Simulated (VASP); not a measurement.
# Mg₂Ge, settings of on-the-fly training: which settings are enough?

Mg₂Ge, Fm-3m (no. 225), 36 atoms in the cell. PBE, machine-learned force field (on-the-fly training and refit); PAW potentials Ge, Mg (PBE set). VASP 6.6.1.

Wanted: force error on fresh DFT frames within 15 %.

Atoms in the training cell: 36; Temperature the field is meant for (K): 700; Ensemble of the training: NpT, Langevin, temperature ramp.

## ML_CX

| ML_CX | Force error on fresh DFT frames (meV/Å) |
|---|---|
| 1 | 44.93 |
| 0.5 | 44.94 |
| 0.2 | 44.33 |
| 0 | 42.61 |
| -0.1 | 42.7 |
| -0.2 (reference) | 42.71 |

Chosen: 1, the loosest value from which every tighter one stays within half of the tolerance.

## The input

INCAR.step1:
```
PREC     = Normal         # precision mode
ENCUT    = 260            # plane-wave cutoff, eV
EDIFF    = 1E-6           # SCF threshold, eV
ISMEAR   = 0              # smearing method
SIGMA    = 0.05           # smearing width, eV
ALGO     = Normal         # electronic algorithm
LREAL    = Auto         
LASPH    = True           # aspherical terms in the spheres
NELM     = 80             # most SCF steps
NELMIN   = 4            
LWAVE    = False          # write WAVECAR
LCHARG   = False          # write CHGCAR
GGA      = PE             # functional
KPAR     = 2            
NCORE    = 2            
IBRION   = 0              # ionic algorithm
NSW      = 2000           # ionic steps
POTIM    = 2              # step
TEBEG    = 210          
TEEND    = 910          
ISYM     = 0            
MDALGO   = 3            
LANGEVIN_GAMMA= 10 10        
ISIF     = 3              # what is computed and relaxed
RANDOM_SEED= 99 0 0       
LANGEVIN_GAMMA_L= 5            
PMASS    = 100          
ML_LMLFF = True         
ML_MODE  = train        
NWRITE   = 0            
ML_MCONF = 600          
ML_MB    = 1200         
ML_CX    = 1.0          
ML_CDOUB = 2.0           
```

INCAR.step2:
```
ML_LMLFF = True         
ML_MODE  = refit        
LWAVE    = False          # write WAVECAR
LCHARG   = False          # write CHGCAR
```

INCAR.step3, as INCAR.step2 but for:
```
- ML_MODE = refit
+ ML_MODE = run
+ IBRION = 11
+ ISIF = 2
+ NSW = 14
+ ISYM = 0
+ ML_IERR = 1
+ ML_OUTPUT_MODE = 1
```

KPOINTS.step1:
```
k-points
0
Monkhorst-Pack
  2 2 1
```

KPOINTS.step2:
```
k-points
0
Gamma
  1 1 1
```

POSCAR.step1:
```
Mg2Ge
1.0
    0.000000000000      6.378000000000      6.378000000000
    6.378000000000      0.000000000000      6.378000000000
    9.567000000000      9.567000000000      0.000000000000
Ge Mg
12 24
Direct
   -0.003625537124      0.001289115467     -0.005888770144
    0.003881974100     -0.002849928952      0.337870132834
    0.002429975240      0.004613729095      0.660124887313
   -0.012207633731      0.500605294464      0.009849107817
    0.012987613993      0.488920969643      0.334709537261
    0.002282279756      0.486774860663      0.664620241295
    0.497309355123     -0.004019734913     -0.001266793809
    0.494327865944      0.000127155147      0.336719108642
    0.494248326007     -0.009704801749      0.675705602119
    0.495779997862      0.502591072459     -0.003337479641
    0.505984117591      0.493659478449      0.329473682589
    0.494638856610      0.501634047148      0.663668629931
    0.374816114242      0.377298521058      0.241623319597
    0.389093291133      0.367647890954      0.581277386318
    0.380494962062      0.359140817547      0.914710030778
    0.365696824949      0.865597344494      0.256475757294
    0.379419722597      0.879630141296      0.578782649427
    0.378859435291      0.860802156779      0.918722382764
    0.879419327437      0.384209377068      0.241782705080
    0.886784740273      0.369253983895      0.590727592389
    0.872126428065      0.372166972350      0.923854773147
    0.879815929206      0.866453583821      0.255258423287
    0.876877674041      0.878853431254      0.581948446433
    0.877139831994      0.875140331964      0.914284565542
    0.124660334706      0.133766598909      0.078135049666
    0.119425559100      0.118509607459      0.412850094225
    0.114188066668      0.126677066177      0.754946379080
    0.127362708697      0.612714048945      0.084399342726
    0.128242537843      0.610499628411      0.418355668204
    0.124390128144      0.621420451659      0.750364175841
    0.629120288373      0.116017113767      0.088982670679
    0.621320768282      0.126752927702      0.407600229738
    0.625720147346      0.119912546994      0.751182434895
    0.621413748555      0.623696695731      0.081200393700
    0.622929738567      0.628015151864      0.415661436616
    0.610897653365      0.624275537177      0.762406381926
```

POSCAR.step2:
```
Mg2Ge
1.0
    0.0000000000      6.3780000000      6.3780000000
    6.3780000000      0.0000000000      6.3780000000
    9.5670000000      9.5670000000      0.0000000000
Ge Mg
12 24
Direct
    0.0000000000      0.0000000000      0.0000000000
    0.0000000000      0.0000000000      0.3333333333
    0.0000000000      0.0000000000      0.6666666667
    0.0000000000      0.5000000000      0.0000000000
    0.0000000000      0.5000000000      0.3333333333
    0.0000000000      0.5000000000      0.6666666667
    0.5000000000      0.0000000000      0.0000000000
    0.5000000000      0.0000000000      0.3333333333
    0.5000000000      0.0000000000      0.6666666667
    0.5000000000      0.5000000000      0.0000000000
    0.5000000000      0.5000000000      0.3333333333
    0.5000000000      0.5000000000      0.6666666667
    0.3750000000      0.3750000000      0.2500000000
    0.3750000000      0.3750000000      0.5833333333
    0.3750000000      0.3750000000      0.9166666667
    0.3750000000      0.8750000000      0.2500000000
    0.3750000000      0.8750000000      0.5833333333
    0.3750000000      0.8750000000      0.9166666667
    0.8750000000      0.3750000000      0.2500000000
    0.8750000000      0.3750000000      0.5833333333
    0.8750000000      0.3750000000      0.9166666667
    0.8750000000      0.8750000000      0.2500000000
    0.8750000000      0.8750000000      0.5833333333
    0.8750000000      0.8750000000      0.9166666667
    0.1250000000      0.1250000000      0.0833333333
    0.1250000000      0.1250000000      0.4166666667
    0.1250000000      0.1250000000      0.7500000000
    0.1250000000      0.6250000000      0.0833333333
    0.1250000000      0.6250000000      0.4166666667
    0.1250000000      0.6250000000      0.7500000000
    0.6250000000      0.1250000000      0.0833333333
    0.6250000000      0.1250000000      0.4166666667
    0.6250000000      0.1250000000      0.7500000000
    0.6250000000      0.6250000000      0.0833333333
    0.6250000000      0.6250000000      0.4166666667
    0.6250000000      0.6250000000      0.7500000000
```

POSCAR.step3:
```
Mg2Ge
1.0
    0.000000000000      6.527783000000      6.527783000000
    6.527783000000      0.000000000000      6.527783000000
    9.791675000000      9.791675000000      0.000000000000
Ge Mg
12 24
Direct
   -0.048363900000      0.021043070000      0.023892890000
   -0.089884690000      0.017594290000      0.346073650000
   -0.036553210000      0.012367130000      0.656038680000
   -0.049443820000      0.504439540000      0.012277390000
   -0.068936790000      0.545925060000      0.329058110000
   -0.057537380000      0.513159420000      0.673343820000
    0.463892360000     -0.010559710000     -0.000238140000
    0.419307510000      0.038666260000      0.343075290000
    0.428223150000      0.036207890000      0.689174140000
    0.448427590000      0.507230820000     -0.004657920000
    0.441993940000      0.517025500000      0.337529760000
    0.434978940000      0.496524850000      0.690387340000
    0.301381290000      0.420353340000      0.250563270000
    0.291712220000      0.422831730000      0.585842480000
    0.309752540000      0.350720050000      0.923558820000
    0.320149930000      0.880770160000      0.250623810000
    0.352284530000      0.901579410000      0.574968310000
    0.281319140000      0.934037760000      0.908298810000
    0.828470530000      0.403187190000      0.254662110000
    0.842203520000      0.423556860000      0.567380070000
    0.787209450000      0.408023570000      0.933701910000
    0.781147310000      0.908370650000      0.259322890000
    0.845246790000      0.877400100000      0.595287810000
    0.836035840000      0.875803900000      0.946673520000
    0.065790780000      0.146979340000      0.103376900000
    0.067317720000      0.126407620000      0.406207920000
    0.021398530000      0.168413500000      0.766969470000
    0.075963350000      0.643255660000      0.090288140000
    0.072068640000      0.640746190000      0.402859420000
    0.065830100000      0.665358590000      0.773371210000
    0.541064840000      0.154649920000      0.092791650000
    0.590517090000      0.135434000000      0.446656010000
    0.573225700000      0.153015170000      0.756726460000
    0.545062280000      0.655790440000      0.078513390000
    0.550934520000      0.653522800000      0.419567490000
    0.603758070000      0.664791540000      0.724033050000
```

POSCAR.test:
```
 -0.022772250000   -0.029006660000    0.038153450000
 -0.061904990000    0.005658070000    0.350946270000
 -0.039365050000   -0.015616140000    0.705100530000
 -0.055747730000    0.485168590000    0.030428610000
 -0.042043560000    0.508537370000    0.339702620000
 -0.048829660000    0.495849100000    0.672996780000
  0.438098080000    0.008036380000    0.014325960000
  0.447032130000   -0.040344330000    0.380040120000
  0.473146040000   -0.040340840000    0.681380420000
  0.513346880000    0.442384570000    0.014382030000
  0.454024770000    0.513482850000    0.338437100000
  0.406189350000    0.506443190000    0.662543080000
  0.343372010000    0.440430980000    0.239600240000
  0.340087850000    0.337326090000    0.585092660000
  0.316961110000    0.382987100000    0.914455830000
  0.335219340000    0.870865350000    0.269576860000
  0.298142630000    0.852799730000    0.643141490000
  0.327682190000    0.870229000000    0.924549810000
  0.805092080000    0.372668520000    0.282805200000
  0.867426480000    0.346675250000    0.589146550000
  0.857313530000    0.339864900000    0.944139350000
  0.823946240000    0.833599070000    0.284799770000
  0.818108640000    0.914685170000    0.601959360000
  0.851285200000    0.861414510000    0.940647100000
  0.078149350000    0.114683550000    0.117139810000
  0.097958240000    0.092283720000    0.427707880000
  0.025360230000    0.132463380000    0.797045770000
  0.095999770000    0.607345090000    0.091664370000
  0.073411970000    0.643621650000    0.427838660000
  0.067107130000    0.603507660000    0.764972170000
  0.594067880000    0.106470070000    0.105727810000
  0.582465040000    0.077137150000    0.449553430000
  0.547080870000    0.143063930000    0.791301760000
  0.590790910000    0.640207420000    0.064690010000
  0.564946340000    0.623131000000    0.432119230000
  0.594522000000    0.607866960000    0.775615220000

 -0.083814420000    0.022997280000    0.028386100000
 -0.086200100000    0.011810570000    0.364252890000
 -0.105322900000    0.044454640000    0.673536780000
 -0.089207490000    0.502678200000    0.022365060000
 -0.059890830000    0.509735590000    0.359715840000
 -0.106770580000    0.511720210000    0.692024660000
  0.407011750000    0.034609480000    0.011441670000
  0.402862980000    0.016846000000    0.373085460000
  0.393464340000    0.011598410000    0.698018970000
  0.443026790000    0.493655170000    0.019598650000
  0.437614940000    0.497298940000    0.358936580000
  0.385628100000    0.513035430000    0.698403990000
  0.308133510000    0.392598320000    0.280960620000
  0.275639240000    0.385817900000    0.603695090000
  0.289064270000    0.396880590000    0.936666090000
  0.310581200000    0.851340930000    0.286488430000
  0.246364160000    0.891497760000    0.604213480000
  0.278367380000    0.859088320000    0.964200510000
  0.790968480000    0.379789100000    0.268298300000
  0.782205480000    0.429092810000    0.603303140000
  0.784588830000    0.366005270000    0.929750950000
  0.819730150000    0.879271910000    0.265611990000
  0.758373120000    0.876965870000    0.618182310000
  0.784875920000    0.898561730000    0.915093490000
  0.077757760000    0.148629180000    0.098643180000
  0.032842740000    0.121552290000    0.454925870000
  0.034630160000    0.132954890000    0.769127240000
  0.021836630000    0.636539160000    0.124406120000
  0.064042000000    0.673470480000    0.422426610000
  0.011497070000    0.639665780000    0.782002450000
  0.523559340000    0.118549950000    0.127334710000
  0.547439700000    0.117329500000    0.451405440000
  0.526666190000    0.148127520000    0.768671670000
  0.565961820000    0.632643540000    0.089386460000
  0.517849340000    0.644771820000    0.435788630000
  0.499706270000    0.647142970000    0.784169710000

 -0.089896650000    0.026421290000    0.027182920000
 -0.110804230000    0.049524400000    0.359609040000
 -0.115289700000    0.049781650000    0.693447090000
 -0.092918050000    0.482495700000    0.053283430000
 -0.133225610000    0.514656200000    0.382626580000
 -0.091997220000    0.509148710000    0.703977810000
  0.408789620000    0.028816500000    0.025613590000
  0.400127330000    0.017948220000    0.360104950000
  0.400531580000    0.041961120000    0.712120890000
  0.374598990000    0.545680020000    0.021022170000
  0.432109380000    0.493075870000    0.373096610000
  0.356832810000    0.577055490000    0.691691920000
  0.260489640000    0.396636960000    0.291081720000
  0.287999630000    0.437410920000    0.610873010000
  0.261691220000    0.371036040000    0.958295030000
  0.257272060000    0.905954940000    0.285406740000
  0.274274310000    0.931629990000    0.608605390000
  0.296539100000    0.914429640000    0.938669380000
  0.767572320000    0.406583450000    0.278788120000
  0.778784840000    0.405205950000    0.609729640000
  0.750354300000    0.371907540000    0.949299210000
  0.772186050000    0.870157910000    0.290507960000
  0.765331100000    0.890875230000    0.626021850000
  0.795440290000    0.863263660000    0.970258650000
  0.043775270000    0.103204290000    0.120407130000
 -0.013640900000    0.170276600000    0.445401950000
  0.017740940000    0.135185260000    0.784271860000
  0.031633690000    0.620792430000    0.136460050000
  0.024350740000    0.673225500000    0.445282780000
 -0.019370620000    0.640097000000    0.793497150000
  0.474867150000    0.172816520000    0.106862740000
  0.560101580000    0.126503220000    0.446463780000
  0.533943970000    0.165922250000    0.791729110000
  0.536363580000    0.655601920000    0.131620860000
  0.514255860000    0.671662260000    0.455666150000
  0.494910500000    0.681078130000    0.772838600000

 -0.099871730000    0.016486590000    0.033307620000
 -0.113869360000    0.004200550000    0.390484570000
 -0.134885980000    0.045895270000    0.711377500000
 -0.062233320000    0.498801130000    0.016565580000
 -0.125441600000    0.519804830000    0.367944850000
 [... further structures ...]
```

Commands (each step's output is kept before the next begins):
```
cat potpaw_PBE.64/Ge/POTCAR potpaw_PBE.64/Mg/POTCAR > POTCAR
# POSCAR: the crystal's sites, moved at random by about 0.06 A along each axis
cp INCAR.step1 INCAR
cp KPOINTS.step1 KPOINTS
cp POSCAR.step1 POSCAR
mpirun -np 4 vasp_std > vasp.out
cp ML_ABN ML_AB
cp INCAR.step2 INCAR
cp KPOINTS.step2 KPOINTS
cp POSCAR.step2 POSCAR
mpirun -np 4 vasp_gam > vasp.out
cp ML_FFN ML_FF
# POSCAR.test: 13 further structures after the one in POSCAR, taken evenly from XDATCAR of a force-field run
cp INCAR.step3 INCAR
cp POSCAR.step3 POSCAR
mpirun -np 4 vasp_gam < POSCAR.test > vasp.out
```

Limits: The test rests on 14 frames at one temperature; the test cell has the volume that a training at zero pressure met near that temperature, so trainings at fixed volume, where shown, are tested outside theirs.

The chosen input took VASP 6.6.1 588 s on 4 cores (Intel Xeon 6975P-C (Granite Rapids)), a shared host.

## An input that fails: room for too few structures

VASP's message: Not enough storage reserved for reference structures, please increase ML_MCONF.

Changes against the starting input:
```
- ML_MCONF = 600
+ ML_MCONF = 10
```
